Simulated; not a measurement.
**Yb2AlSi2 (P4/mbm): the equilibrium volume**

At what volume is Yb2AlSi2 (P4/mbm) free of pressure?

Method: DFT PBE, scalar-relativistic, plane waves, PAW.

2 further runs of the same task are left out: 2 that didn't finish.

**Experimental background.**

All values come from single crystals grown in Al self flux [1].

The Sommerfeld coefficient was read in two ways. A fit of Cp/T against T² over 16–35 K gives 0.091 ± 0.003 J/(mol Yb K²), while the phonon-subtracted specific heat over temperature saturates below 8 K at 0.110 J/(mol Yb K²) [1]. The source finds the two in reasonable agreement [1]; their difference exceeds the fit uncertainty and is a fairer margin for comparison. A calculated value per formula unit must be halved, and one from band theory without Kondo renormalisation should fall below both.

Curie–Weiss effective moments are 4.27 ± 0.02 μB per Yb for field along (110) and 4.63 ± 0.02 μB along (001), close to the Hund's-rule value for Yb³⁺ [1]. They are not ordered moments and cannot be set against a calculated cell magnetisation.

Hard x-ray photoemission at 80 and 300 K shows both Yb configurations, hence a valence between two and three [1]. The Yb²⁺ lines lie at 1520 eV (3d₅/₂) and 1567 eV (3d₃/₂), and the 4f₅/₂ peak at 1.5 eV below the Fermi level [1]. These are final-state energies; the 47 eV core splitting is a safer test than absolute positions.

Sources

[1] "Intermediate valence in single crystalline Yb$_2$Si$_2$Al" (2018, arXiv:1802.07907)

This is context; the session makes no direct comparison.

## 1. The system as given

Symmetry: P4/mbm, No. 127, tetragonal system. Conventional cell: a = 6.787 Å, b = 6.787 Å, c = 4.240 Å, α = 90.00°, β = 90.00°, γ = 90.00°. Yb (site symmetry m2m) has 6 Si at 2.85 to 2.97 Å and 4 Al at 3.28 Å as nearest neighbours. Al (site symmetry 4/m) is surrounded by 4 Si at 2.69 Å. Si (site symmetry m2m) has 1 Si at 2.38 Å and 2 Al at 2.69 Å and 6 Yb at 2.85 to 2.97 Å as nearest neighbours.

Coordinates:

```
CELL_PARAMETERS angstrom
6.78747 0.00000 0.00000
0.00000 6.78747 0.00000
0.00000 0.00000 4.24004
ATOMIC_POSITIONS crystal
Yb 0.17689 0.67689 0.50000
Yb 0.32311 0.17689 0.50000
Yb 0.82311 0.32311 0.50000
Yb 0.67689 0.82311 0.50000
Al 0.00000 0.00000 0.00000
Al 0.50000 0.50000 0.00000
Si 0.37600 0.87600 0.00000
Si 0.12400 0.37600 0.00000
Si 0.62400 0.12400 0.00000
Si 0.87600 0.62400 0.00000
```

## 2. The first run (PBE, 4×4×4 mesh)

Input file input.yaml:

```yaml
crystal:
  lattice:
    - [6.78747477, 0.0, 0.0]
    - [0.0, 6.78747477, 0.0]
    - [0.0, 0.0, 4.24003967]
  atoms:
    - { symbol: Yb, position: [0.17689, 0.67689, 0.5] }
    - { symbol: Yb, position: [0.32311, 0.17689, 0.5] }
    - { symbol: Yb, position: [0.82311, 0.32311, 0.5] }
    - { symbol: Yb, position: [0.67689, 0.82311, 0.5] }
    - { symbol: Al, position: [0.0, 0.0, 0.0] }
    - { symbol: Al, position: [0.5, 0.5, 0.0] }
    - { symbol: Si, position: [0.376, 0.876, 0.0] }
    - { symbol: Si, position: [0.124, 0.376, 0.0] }
    - { symbol: Si, position: [0.624, 0.124, 0.0] }
    - { symbol: Si, position: [0.876, 0.624, 0.0] }
basis:
  ecutwfc: 420
kpoints:
  mp_grid: { grid: [4, 4, 4] }
hamiltonian:
  xc: pbe
scf:
  occupations: { method: gaussian, width: 0.1 }
output:
  forces: true
  stress: true
  eigenvalues: true
```

On the command line:

```bash
$ dft run input.yaml --threads 8 --pin off --max-ram 14336MiB --backend cpu --events-out ev --progress --plain --runs-dir out
```

Log:

```text
Warning: RAYON_NUM_THREADS=8 ignored (pool sized by the plan → 8); use --threads N
Engine: dft, aarch64-unknown-linux-gnu
Pseudopotentials: kind: paw
Pseudopotential: Yb, paw, valence charge 24, recommended cutoff 420 eV (normal), Yb.paw
Pseudopotential: Al, paw, valence charge 3, recommended cutoff 420 eV (normal), Al.paw
Pseudopotential: Si, paw, valence charge 4, recommended cutoff 420 eV (normal), Si.paw
Functional definition: PBE
  parameter kappa = 0.804
  parameter beta = 0.06672455060314922
  exchange = pbe_x(kappa = kappa, mu = beta*pi^2/3)
  correlation = pbe_c(beta = beta)
Crystal: 10 atoms, lattice volume = 195.338 Å³
Basis set: ecut = 420 eV, 3811 PW (Γ), exchange–correlation on 96×96×60 points (8 copies of the dense FFT grid, shifted against one another)
Bands: 71, of which v1, the nominal top of the filled ones, is band 59 counted from 1 (58 counted from 0)
Symmetry: 16 space group operations
Space group: P4/mbm (ITA 127), of the structure as read, at distance tolerance 5.8e-5 Å
k-points: 18 of 64
Non-local potential: Yb, projectors of the file, l = 0: 3, l = 1: 2, l = 2: 2, l = 3: 3
Non-local potential: Al, projectors of the file, l = 0: 2, l = 1: 2, l = 2: 1
Non-local potential: Si, projectors of the file, l = 0: 2, l = 1: 2, l = 2: 2
PAW form: soft (Blöchl's): semilocal exchange-correlation on the pseudo side does not see the compensation charge
PAW one-centre angular grid: Yb, 590 points (default); XC on 64 Gauss nodes
PAW one-centre angular grid: Al, 110 points (default); XC on 64 Gauss nodes
PAW one-centre angular grid: Si, 110 points (default); XC on 64 Gauss nodes
Initial density: superposition of atomic densities (neutral atoms: chi_scale 0, normalization atom), corrected by the library's trained network
Initial wavefunctions: pseudopotential atomic-orbital guess
Functional: x = pbe(κ = 0.804, μ = 0.2195149727645171), c = pbe(β = 0.06672455060314922)
SCF iter   1: F=—  HF=-58803.927825 eV  |F-HF|=—  |Δ(HF+E_count)|=         —  Δρ=1.14e-2  dr2=2.36e-1  ethr=1.77e-3  ⟨swp⟩=8.3  Hψ=5817  notcnv=0  defer=5
preconditioner: auto → Kerker (q_TF=auto, 2.508 Å⁻¹)  [metal: Δε(μ)=0.007 eV  Ē_g=8.917 eV  σ=0.100 eV  W_gap=0.04  n_scr=46 (ndim 8)  ℏωp=27.9 eV  f_vac=0.000  D(μ)=9.66/eV (n_scr^D=80)]
SCF iter   2: F=—  HF=-58803.912247 eV  |F-HF|=—  |Δ(HF+E_count)|=   1.56e-2  Δρ=3.70e-3  dr2=2.81e-2  ethr=2.00e-4  ⟨swp⟩=2.2  Hψ=2005  notcnv=0  defer=7
SCF iter   3: F=—  HF=-58803.909360 eV  |F-HF|=—  |Δ(HF+E_count)|=   2.89e-3  Δρ=1.64e-3  dr2=6.86e-3  ethr=2.39e-5  ⟨swp⟩=1.7  Hψ=1686  notcnv=0  defer=7
SCF iter   4: F=—  HF=-58803.908828 eV  |F-HF|=—  |Δ(HF+E_count)|=   5.32e-4  Δρ=1.94e-4  dr2=1.28e-4  ethr=5.82e-6  ⟨swp⟩=2.3  Hψ=2108  notcnv=0  defer=7
SCF iter   5: F=—  HF=-58803.908926 eV  |F-HF|=—  |Δ(HF+E_count)|=   9.84e-5  Δρ=1.63e-4  dr2=3.93e-5  ethr=1.09e-7  ⟨swp⟩=2.0  Hψ=2229  notcnv=0  defer=7
SCF iter   6: F=—  HF=-58803.908900 eV  |F-HF|=—  |Δ(HF+E_count)|=   2.63e-5  Δρ=5.25e-5  dr2=5.64e-6  ethr=3.33e-8  ⟨swp⟩=2.0  Hψ=2191  notcnv=0  defer=7
SCF iter   7: F=—  HF=-58803.909033 eV  |F-HF|=—  |Δ(HF+E_count)|=   1.33e-4  Δρ=1.58e-5  dr2=5.30e-7  ethr=4.78e-9  ⟨swp⟩=2.0  Hψ=2257  notcnv=0  defer=7
SCF iter   8: F=—  HF=-58803.909033 eV  |F-HF|=—  |Δ(HF+E_count)|=   3.91e-7  Δρ=7.14e-6  dr2=9.69e-8  ethr=8.47e-11  ⟨swp⟩=12.9  Hψ=8422  notcnv=0
SCF iter   9: F=-58803.909033 eV  HF=-58803.909033 eV  |F-HF|=1.03e-8  |Δ(HF+E_count)|=   4.99e-8  Δρ=2.47e-6  dr2=8.61e-9  ethr=8.21e-11  ⟨swp⟩=6.0  Hψ=6046  notcnv=0
SCF 1 converged in 9 iterations: F = -58803.909033 eV  dr2 = 8.61e-9
SCF converged after 9 iterations
Free energy (F): -58803.909033 eV
Harris-Foulkes:  -58803.909033 eV  (|F-HF|=1.03e-8)
Internal energy: -58803.853137 eV  (E = F + TS)
E sigma→0 (E₀):  -58803.881085 eV
Entropy (-TS):   -0.055896 eV (-5.590 meV/atom)
Fermi energy:    11.947231 eV
--- Per-component energies (eV) ---
  E_band       = 300.695357
  E_kinetic    = 1666.933967
  E_local      = -26238.502813  (includes V_loc(G=0)·N_el)
  E_nonlocal   = 2256.920344
  E_hartree    = 11597.043205
  E_xc         = -974.114929
  E_vxc        = -1085.855357  (∫ρ·V_xc dr)
  E_paw        = -32365.102730  (= ΣΔE_a)
  E_vpaw       = 507.102386  (= ΣTr[D̂ρ^β])
  E_aug_tail   = 0.000031  (compensation charges beyond the density's cutoff)
  E_ewald      = -14747.030212
  E_smearing   = -0.055896  (= −TS)
  E_closure    = 0.000000  (closes the sum)
  Σ components = -58803.909033   (vs F -58803.909033, Δ=0.00e0)
--- Forces (eV/Å), atoms counted from 1 ---
  atom   1  Yb    -0.11259802    -0.11259802     0.00000000
  atom   2  Yb     0.11259802    -0.11259802     0.00000000
  atom   3  Yb     0.11259802     0.11259802     0.00000000
  atom   4  Yb    -0.11259802     0.11259802     0.00000000
  atom   5  Al    -0.00000000     0.00000000     0.00000000
  atom   6  Al    -0.00000000    -0.00000000     0.00000000
  atom   7  Si     0.04104481     0.04104481     0.00000000
  atom   8  Si    -0.04104481     0.04104481     0.00000000
  atom   9  Si    -0.04104481    -0.04104481     0.00000000
  atom  10  Si     0.04104481    -0.04104481     0.00000000
  max |Σ_I F_I| component: 2.78e-17 eV/Å
--- Stress (GPa, compression-positive) ---
        1.330940       0.000000       0.000000
        0.000000       1.330940       0.000000
        0.000000       0.000000       4.615633
  P = ⅓ Tr σ = 2.4258 GPa (24.258 kbar)
--- Band table (eV; the first three rows and the last of 18) ---
  k-point 0: bands = ["-39.1266", "-39.1066", "-39.1066", "-39.1052", "-11.6801", "-11.5301", "-11.5063", "-11.5063", "-11.5063", "-11.4368", "-11.4368", "-11.4285", "-11.3810", "-11.2534", "-11.2125", "-11.2125", "1.5433", "3.6423", "4.9603", "4.9603", "6.2519", "7.3574", "8.3528", "8.3528", "8.6184", "9.7312", "10.5764", "11.1301", "11.1850", "11.1850", "11.3912", "11.5191", "11.5205", "11.5205", "11.5285", "11.5527", "11.5662", "11.5702", "11.5702", "11.5717", "11.5752", "11.5777", "11.5993", "11.5993", "11.6243", "11.6256", "11.6308", "11.6483", "11.6483", "11.6517", "11.6517", "11.6692", "11.6833", "11.6858", "11.6858", "11.9127", "12.0438", "12.0816", "12.0816", "12.3585", "12.7423", "12.7423", "13.1524", "13.8762", "14.3450", "15.0337", "15.4438", "15.4438", "16.0710", "16.3460", "16.3460"]
  k-point 1: bands = ["-39.1260", "-39.1062", "-39.1062", "-39.1047", "-11.6700", "-11.5533", "-11.5246", "-11.5008", "-11.5008", "-11.4704", "-11.4704", "-11.4610", "-11.3767", "-11.2511", "-11.2099", "-11.2099", "2.0546", "3.5274", "5.2258", "5.2258", "6.1982", "7.4090", "8.3206", "8.4271", "8.4271", "8.9517", "10.0444", "10.7496", "10.7496", "11.2268", "11.2466", "11.4537", "11.5063", "11.5315", "11.5315", "11.5497", "11.5540", "11.5760", "11.5793", "11.5793", "11.5927", "11.6037", "11.6037", "11.6194", "11.6216", "11.6305", "11.6305", "11.6350", "11.6408", "11.6455", "11.6455", "11.6549", "11.6807", "11.6807", "11.6860", "11.7433", "11.7463", "11.7463", "11.9651", "12.6812", "13.6986", "13.6986", "13.8358", "14.5901", "14.5901", "14.7429", "14.8094", "15.2690", "15.2690", "15.5343", "16.2568"]
  k-point 2: bands = ["-39.1255", "-39.1058", "-39.1058", "-39.1043", "-11.6596", "-11.5994", "-11.5190", "-11.5040", "-11.5040", "-11.4949", "-11.4949", "-11.4933", "-11.3724", "-11.2488", "-11.2074", "-11.2074", "2.7478", "3.4028", "5.4716", "5.4716", "6.1400", "6.7667", "7.5956", "8.8331", "8.8331", "9.7318", "9.9682", "9.9682", "10.0132", "10.9201", "11.0217", "11.4229", "11.5273", "11.5319", "11.5319", "11.5579", "11.5618", "11.5871", "11.5871", "11.5928", "11.6045", "11.6055", "11.6055", "11.6171", "11.6287", "11.6287", "11.6316", "11.6324", "11.6367", "11.6367", "11.6454", "11.6526", "11.6648", "11.6648", "11.6895", "11.6895", "11.6994", "11.7188", "11.7362", "13.1222", "13.8207", "13.8207", "13.9631", "14.1648", "14.1648", "14.4115", "14.7943", "15.5567", "16.0173", "16.0173", "16.2914"]
  k-point 17: bands = ["-39.1149", "-39.1149", "-39.1058", "-39.1058", "-11.5449", "-11.5449", "-11.5180", "-11.5180", "-11.5057", "-11.5057", "-11.4630", "-11.4630", "-11.3787", "-11.3787", "-11.2487", "-11.2487", "3.2211", "3.2211", "4.5575", "4.5575", "8.3615", "8.3615", "8.8507", "8.8507", "9.1159", "9.1159", "9.2753", "9.2753", "9.5190", "9.5190", "11.0898", "11.0898", "11.4718", "11.4718", "11.5272", "11.5272", "11.5655", "11.5655", "11.5929", "11.5929", "11.6206", "11.6206", "11.6230", "11.6230", "11.6253", "11.6253", "11.6381", "11.6381", "11.6562", "11.6562", "11.6630", "11.6630", "11.6757", "11.6757", "11.7028", "11.7028", "11.7045", "11.7045", "11.7407", "11.7407", "12.7059", "12.7059", "14.5574", "14.5574", "14.5972", "14.5972", "14.8145", "14.8145", "16.3027", "16.3027", "16.4115"]
```

Run time: 2.8 s. Hardware: 8 threads of Arm Neoverse V2, shared host; peak memory 0.98 GiB.

Read off: volume 19.534 Å³/atom, pressure 2.43 GPa, no gap.

(Continued in part 2 of 2.)
